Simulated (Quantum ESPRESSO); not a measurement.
# CsH (Fm-3m) in Quantum ESPRESSO: notebook, part 2 of 3

Quantum ESPRESSO 7.5. The steps go on from the part before.

### Step 3. Phonons, LDA

pw.in

```
&CONTROL
  calculation = 'scf'
  prefix = 'pwscf'
  outdir = './tmp'
  pseudo_dir = './pseudo'
  tprnfor = .true.
  tstress = .true.
  disk_io = 'low'
/
&SYSTEM
  ibrav = 0
  A = 4.50851284
  nat = 2
  ntyp = 2
  ecutwfc = 45
  ecutrho = 360
  nbnd = 10
  occupations = 'smearing'
  smearing = 'fd'
  degauss = 0.00367493
/
&ELECTRONS
  conv_thr = 4d-10
  electron_maxstep = 120
  mixing_beta = 0.5
/
ATOMIC_SPECIES
Cs   132.9055 cs_lda_v1.uspp.F.UPF
H      1.0080 h_lda_v1.4.uspp.F.UPF
CELL_PARAMETERS alat
   0.0000000000    0.7071067807    0.7071067807
   0.7071067807    0.0000000000    0.7071067807
   0.7071067807    0.7071067807    0.0000000000
ATOMIC_POSITIONS alat
Cs     0.0000000000    0.0000000000    0.0000000000
H      0.7071067807    0.7071067807    0.7071067807
K_POINTS automatic
4 4 4 1 1 1
```

scf2.in

```
&CONTROL
  calculation = 'scf'
  prefix = 'pwscf'
  outdir = './tmp'
  pseudo_dir = './pseudo'
  tprnfor = .true.
  tstress = .true.
  disk_io = 'low'
/
&SYSTEM
  ibrav = 0
  A = 4.50851284
  nat = 2
  ntyp = 2
  ecutwfc = 45
  ecutrho = 360
  nbnd = 10
  occupations = 'fixed'
/
&ELECTRONS
  conv_thr = 1d-13
  electron_maxstep = 120
  mixing_beta = 0.5
  startingpot = 'file'
  startingwfc = 'file'
/
ATOMIC_SPECIES
Cs   132.9055 cs_lda_v1.uspp.F.UPF
H      1.0080 h_lda_v1.4.uspp.F.UPF
CELL_PARAMETERS alat
   0.0000000000    0.7071067807    0.7071067807
   0.7071067807    0.0000000000    0.7071067807
   0.7071067807    0.7071067807    0.0000000000
ATOMIC_POSITIONS alat
Cs     0.0000000000    0.0000000000    0.0000000000
H      0.7071067807    0.7071067807    0.7071067807
K_POINTS automatic
4 4 4 1 1 1
```

ph.in

```
phonons of CsH
&INPUTPH
  prefix = 'pwscf'
  outdir = './tmp'
  tr2_ph = 1d-18
  fildyn = 'dyn'
  niter_ph = 90
  alpha_mix(1) = 0.7
  epsil = .true.
/
0.0000000000 0.0000000000 0.0000000000
```

dynmat.in

```
&INPUT
  fildyn = 'dyn'
  asr = 'crystal'
  lperm = .true.
  filout = 'dynmat.disp'
  fileig = 'dynmat.eig'
/
```

dynmat_lo.in

```
&INPUT
  fildyn = 'dyn'
  asr = 'crystal'
  filout = 'dynmat_lo.disp'
  fileig = 'dynmat_lo.eig'
  q(1) = 0
  q(2) = 0
  q(3) = 1
/
```

Potentials or basis: GBRV 1.5 LDA.

Run with:

```
OMP_NUM_THREADS=1 pw.x -in pw.in > pw.out
OMP_NUM_THREADS=1 pw.x -in scf2.in > scf2.out
OMP_NUM_THREADS=1 ph.x -in ph.in > ph.out
OMP_NUM_THREADS=1 dynmat.x -in dynmat.in > dynmat.out
OMP_NUM_THREADS=1 dynmat.x -in dynmat_lo.in > dynmat_lo.out
```

pw.out:

```text
This program is part of the open-source Quantum ESPRESSO suite
     for quantum simulation of materials; please cite
[... 9 lines left out ...]
     --------------------
     sticks:   dense  smooth     PW     G-vecs:    dense   smooth      PW
     Sum        1801     913    265                50557    17933    2891

     Using Slab Decomposition

     bravais-lattice index     =            0
     lattice parameter (alat)  =       8.5199  a.u.
     unit-cell volume          =     437.3021 (a.u.)^3
     number of atoms/cell      =            2
     number of atomic types    =            2
     number of electrons       =        10.00
     number of Kohn-Sham states=           10
     kinetic-energy cutoff     =      45.0000  Ry
     charge density cutoff     =     360.0000  Ry
     scf convergence threshold =      4.0E-10
     mixing beta               =       0.5000
     number of iterations used =            8  plain     mixing
     Exchange-correlation=  SLA  PZ   NOGX NOGC
                           (   1   1   0   0   0   0   0)

     celldm(1)=   8.519854  celldm(2)=   0.000000  celldm(3)=   0.000000
     celldm(4)=   0.000000  celldm(5)=   0.000000  celldm(6)=   0.000000

[... 8 lines left out ...]
               b(3) = (  0.707107  0.707107 -0.707107 )

     PseudoPot. # 1 for Cs read from file:
     cs_lda_v1.uspp.F.UPF
     Pseudo is Ultrasoft + core correction, Zval =  9.0
     Generated by new atomic code, or converted to UPF format
     Using radial grid of  905 points,  6 beta functions with:
                l(1) =   0
                l(2) =   0
                l(3) =   1
                l(4) =   1
                l(5) =   2
                l(6) =   2
     Q(r) pseudized with  6 coefficients,  rinner =    1.500   1.500   1.500
                                                       1.500   1.500

     PseudoPot. # 2 for H  read from file:
     h_lda_v1.4.uspp.F.UPF
     Pseudo is Ultrasoft, Zval =  1.0
     Generated by new atomic code, or converted to UPF format
     Using radial grid of  615 points,  2 beta functions with:
                l(1) =   0
                l(2) =   0
     Q(r) pseudized with  8 coefficients,  rinner =    0.700

     atomic species   valence    mass     pseudopotential
     Cs                9.00   132.90550     Cs( 1.00)
     H                 1.00     1.00800     H ( 1.00)

     48 Sym. Ops., with inversion, found

   Cartesian axes

     site n.     atom                  positions (alat units)
         1        Cs     tau(   1) = (   0.0000000   0.0000000   0.0000000  )
         2        H      tau(   2) = (   0.7071068   0.7071068   0.7071068  )

     number of k points=    10  Fermi-Dirac smearing, width (Ry)=  0.0037
                       cart. coord. in units 2pi/alat
        k(    1) = (   0.0883883   0.0883883   0.0883883), wk =   0.0625000
        k(    2) = (   0.2651650   0.2651650  -0.0883883), wk =   0.1875000
        k(    3) = (  -0.2651650  -0.2651650   0.4419417), wk =   0.1875000
        k(    4) = (  -0.0883883  -0.0883883   0.2651650), wk =   0.1875000
        k(    5) = (   0.4419417   0.0883883   0.0883883), wk =   0.1875000
        k(    6) = (  -0.0883883  -0.4419417   0.6187184), wk =   0.3750000
        k(    7) = (   0.0883883  -0.2651650   0.4419417), wk =   0.3750000
        k(    8) = (  -0.6187184   0.0883883   0.0883883), wk =   0.1875000
        k(    9) = (   0.2651650   0.2651650   0.2651650), wk =   0.0625000
        k(   10) = (  -0.2651650  -0.2651650   0.7954951), wk =   0.1875000

     Dense  grid:    50557 G-vectors     FFT dimensions: (  54,  54,  54)

     Smooth grid:    17933 G-vectors     FFT dimensions: (  40,  40,  40)

     Initial potential from superposition of free atoms

     starting charge       9.9682, renormalised to      10.0000
     Starting wfcs are   14 randomized atomic wfcs

     Self-consistent Calculation

     iteration #  1     ecut=    45.00 Ry     beta= 0.50
     Davidson diagonalization with overlap
     ethr =  1.00E-02,  avg # of iterations =  3.8

     total energy              =     -64.18576774 Ry
     estimated scf accuracy    <       0.15712492 Ry

     iteration #  2     ecut=    45.00 Ry     beta= 0.50
     Davidson diagonalization with overlap
     ethr =  1.57E-03,  avg # of iterations =  1.7

     total energy              =     -64.20754602 Ry
     estimated scf accuracy    <       0.00351445 Ry

     iteration #  3     ecut=    45.00 Ry     beta= 0.50
     Davidson diagonalization with overlap
     ethr =  3.51E-05,  avg # of iterations =  4.6

     total energy              =     -64.20818060 Ry
     estimated scf accuracy    <       0.00051814 Ry

     iteration #  4     ecut=    45.00 Ry     beta= 0.50
     Davidson diagonalization with overlap
     ethr =  5.18E-06,  avg # of iterations =  3.0

     total energy              =     -64.20820825 Ry
     estimated scf accuracy    <       0.00002419 Ry

     iteration #  5     ecut=    45.00 Ry     beta= 0.50
     Davidson diagonalization with overlap
     ethr =  2.42E-07,  avg # of iterations =  3.1

     total energy              =     -64.20821756 Ry
     estimated scf accuracy    <       0.00000734 Ry

     iteration #  6     ecut=    45.00 Ry     beta= 0.50
     Davidson diagonalization with overlap
     ethr =  7.34E-08,  avg # of iterations =  2.0

     total energy              =     -64.20821922 Ry
     estimated scf accuracy    <       0.00000003 Ry

     iteration #  7     ecut=    45.00 Ry     beta= 0.50
     Davidson diagonalization with overlap
     ethr =  2.89E-10,  avg # of iterations =  6.7

     total energy              =     -64.20821951 Ry
     estimated scf accuracy    <          7.0E-09 Ry

     iteration #  8     ecut=    45.00 Ry     beta= 0.50
     Davidson diagonalization with overlap
     ethr =  7.01E-11,  avg # of iterations =  2.5

     End of self-consistent calculation

          k = 0.0884 0.0884 0.0884 (  2193 PWs)   bands (ev):

   -18.3873  -4.9288  -4.7961  -4.7961   1.4946   7.5764   8.2298   8.2298
     8.5686   9.5866

          k = 0.2652 0.2652-0.0884 (  2213 PWs)   bands (ev):

   -18.3427  -5.3555  -4.9455  -4.8354   2.3969   6.2090   7.3547   8.2045
     9.2748   9.7238

          k =-0.2652-0.2652 0.4419 (  2236 PWs)   bands (ev):

   -18.3162  -5.5952  -4.9563  -4.9065   2.8981   5.4025   7.5642   7.9449
     9.8385  11.4004

          k =-0.0884-0.0884 0.2652 (  2227 PWs)   bands (ev):

   -18.3613  -5.1637  -4.8686  -4.8563   1.9775   6.8661   7.4234   8.4477
     8.9499   9.4948

          k = 0.4419 0.0884 0.0884 (  2229 PWs)   bands (ev):

   -18.3245  -5.3800  -4.9956  -4.9686   2.2280   6.4440   7.0746   9.0226
     9.4264  10.5098

          k =-0.0884-0.4419 0.6187 (  2234 PWs)   bands (ev):

   -18.2982  -5.4133  -5.2199  -5.0357   2.3766   6.4674   7.2815   8.5711
    10.3315  11.1405

          k = 0.0884-0.2652 0.4419 (  2227 PWs)   bands (ev):

   -18.3165  -5.4604  -5.0727  -4.9253   2.5846   6.0863   7.0894   8.3930
     9.7340  10.6893

          k =-0.6187 0.0884 0.0884 (  2231 PWs)   bands (ev):

   -18.2985  -5.4821  -5.1114  -5.0376   2.0606   6.1589   7.9174   9.8439
     9.9614  11.5696

          k = 0.2652 0.2652 0.2652 (  2229 PWs)   bands (ev):

   -18.3316  -5.5399  -4.8646  -4.8646   2.7625   5.4990   7.8223   7.8223
     9.3454  10.5653

          k =-0.2652-0.2652 0.7955 (  2235 PWs)   bands (ev):

   -18.3056  -5.4697  -5.1852  -4.9367   2.6499   5.9831   7.3170   8.4439
    10.2369  10.4845

     the Fermi energy is     4.3304 ev

!    total energy              =     -64.20821951 Ry
     estimated scf accuracy    <          1.7E-10 Ry
     smearing contrib. (-TS)   =      -0.00000000 Ry
     internal energy E=F+TS    =     -64.20821951 Ry

     The total energy is F=E-TS. E is the sum of the following terms:
     one-electron contribution =      -6.97485378 Ry
     hartree contribution      =       6.40609485 Ry
     xc contribution           =     -30.80873856 Ry
     ewald contribution        =     -32.83072202 Ry

     convergence has been achieved in   8 iterations

     Forces acting on atoms (cartesian axes, Ry/au):

     atom    1 type  1   force =    -0.00000000    0.00000000   -0.00000000
     atom    2 type  2   force =     0.00000000   -0.00000000    0.00000000

     Total force =     0.000000     Total SCF correction =     0.000000

     Computing stress (Cartesian axis) and pressure

          total   stress  (Ry/bohr**3)                   (kbar)     P=      -13.05
  -0.00008874  -0.00000000  -0.00000000          -13.05       -0.00       -0.00
  -0.00000000  -0.00008874   0.00000000           -0.00      -13.05        0.00
   0.00000000   0.00000000  -0.00008874            0.00        0.00      -13.05

=------------------------------------------------------------------------------=
   JOB DONE.
=------------------------------------------------------------------------------=
```

Run time: 3.3 min. Hardware: 1 thread of AMD EPYC, shared host; peak memory 0.21 GiB.

What came out:

- Free energy: -873.5973 eV
- Pressure after relaxing: -1.3 GPa
- Electronic dielectric tensor (diagonal): 3.23
- Born charges (mean of the diagonal): Cs +1.13; H -1.12 e
- Highest phonon frequency at Γ, LO-TO splitting left out: 350 cm⁻¹
- Static dielectric tensor (diagonal): 11.12

Levels at points of the mesh, in eV from the valence-band top:
```csv
k point,band 1,band 2,band 3,band 4,band 5,band 6,band 7,band 8,band 9,band 10
"(0.12, 0.12, 0.12)",-21.29,-7.83,-7.69,-7.69,-1.40,4.68,5.33,5.33,5.67,6.69
```

Phonon frequencies in cm⁻¹ (negative: imaginary):
| q point | frequencies |
| --- | --- |
| (0.000, 0.000, 0.000) | -6 -6 -6 350 350 350 |

Electronic dielectric tensor:
```
3.23 0.00 0.00
0.00 3.23 0.00
0.00 0.00 3.23
```

Born effective charge tensors (e):
atom 1, Cs
```
1.13 0.00 0.00
0.00 1.13 0.00
0.00 0.00 1.13
```
atom 2, H
```
-1.12  0.00  0.00
 0.00 -1.12  0.00
 0.00  0.00 -1.12
```

Optical modes at Γ, degenerate ones joined, polar ones without the macroscopic field:
| cm⁻¹ | components | symmetry | active in | IR intensity, summed ((D/Å)²/amu) |
| --- | --- | --- | --- | --- |
| 348 | 3 | T1u | IR | 87.22 |

Zone-centre frequencies without and with the macroscopic field along z (cm⁻¹):
```tsv
	optical modes in rising order
without	348 348 348
with the field	348 348 646
```

Static dielectric tensor, electrons and zone-centre modes:
```
11.12  0.00  0.00
 0.00 11.12  0.00
 0.00  0.00 11.12
```

The run has no spin-orbit coupling, so splittings on Cs are missing.

(Part 2 of 3 ends here.)
